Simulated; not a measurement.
Li₂VO₂F₃ — quadrupolar parameters

The cell is a Materials Project structure (computed, not necessarily an observed phase), taken as it stands.

```
CELL_PARAMETERS angstrom
7.16662 0.00000 0.00000
0.00000 5.39889 0.00000
0.00000 0.00000 9.46095
ATOMIC_POSITIONS crystal
Li 0.46802 0.75000 0.77295
Li 0.64128 0.25000 0.93469
Li 0.85872 0.75000 0.43469
Li 0.03198 0.25000 0.27296
Li 0.96802 0.75000 0.72705
Li 0.14128 0.25000 0.56531
Li 0.35872 0.75000 0.06531
Li 0.53198 0.25000 0.22704
V 0.71470 0.25000 0.55701
V 0.78530 0.75000 0.05701
V 0.21470 0.25000 0.94299
V 0.28530 0.75000 0.44299
O 0.64422 0.99206 0.08610
O 0.64422 0.50794 0.08610
O 0.85578 0.49206 0.58610
O 0.85578 0.00794 0.58610
O 0.14422 0.99206 0.41391
O 0.14422 0.50794 0.41391
O 0.35578 0.49206 0.91390
O 0.35578 0.00794 0.91390
F 0.50000 0.50000 0.50000
F 0.50000 0.00000 0.50000
F 0.60709 0.25000 0.73727
F 0.74543 0.75000 0.85141
F 0.75457 0.25000 0.35141
F 0.89291 0.75000 0.23727
F 0.00000 0.50000 0.00000
F 0.00000 0.00000 0.00000
F 0.10709 0.25000 0.76273
F 0.24543 0.75000 0.64859
F 0.25457 0.25000 0.14859
F 0.39291 0.75000 0.26273
```

Atom numbers follow the list; atoms alike are taken as one site, whose name carries the number of the first.

Method: Kohn–Sham DFT, PBE, plane waves and PAW, scalar-relativistic, 420 eV cutoff, Γ-centred 3×4×3 k-points, Fermi–Dirac smearing 0.02 eV.

C_Q = eQV_zz/h, which is 24.18 MHz for Q = 1 b and V_zz = 10²¹ V/m²; η = (V_xx − V_yy)/V_zz. Directions are in the Cartesian axes of the cell vectors above, for the atom listed; none is given where the gradient is under 0.02 or η is above 0.95.

**Question.** Which values are expected at the nuclei?

**Answer.** 

```tsv
site	first atom	first shell	V_zz (10²¹ V/m²)	η	direction of V_zz (x, y, z)
Li1	1	2 F at 1.98–2.12 Å, 2 O at 2.09 Å; also 4 F at 2.90–2.92 Å	-0.12	0.18	0.88 0.00 0.47
Li2	2	1 F at 1.88 Å, 4 O at 2.00–2.44 Å	-0.19	0.97	–
V	9	2 O at 1.68 Å, 4 F at 1.87–2.12 Å	-6.05	0.78	0.00 1.00 0.00
O	13	1 V at 1.68 Å, 2 Li at 2.00–2.09 Å; also 1 Li at 2.44 Å	-3.13	0.97	–
F21	21	2 V at 2.12 Å, angle 180°; also 4 Li at 2.92–2.97 Å	9.92	0.29	0.70 -0.68 0.22
F23	23	1 V at 1.87 Å, 1 Li at 1.88 Å, angle 148°; also 2 Li at 2.90 Å	9.27	0.12	-0.30 0.00 0.95
F24	24	1 V at 1.97 Å, 2 Li at 1.98–2.12 Å; also 2 Li at 2.91 Å	7.89	0.53	0.18 0.00 0.98
```

At Li1 V_zz points along its shortest bond, to F (within 9°). At F21 V_zz points along the line of its two bonds (within 4°). At F23 V_zz runs parallel to the line that joins its two neighbours (within 10°).

The largest force is 0.9 eV/Å, so the atoms aren't at the calculated equilibrium and relaxing them would move these values. With these PAW files V_zz is typically within 2 to 3 % of all-electron values, but misses above 10 % occur on Li. Where η is near 1 the sign of V_zz means little.

Hardware: 1 thread of Arm Neoverse V1 (aarch64; 8 cores open to the job, memory cap 2.5 GiB, no GPU), a shared host with a load of 0.4 a core. Wall time 79 s, CPU time 79 s, peak memory 0.9 GiB.
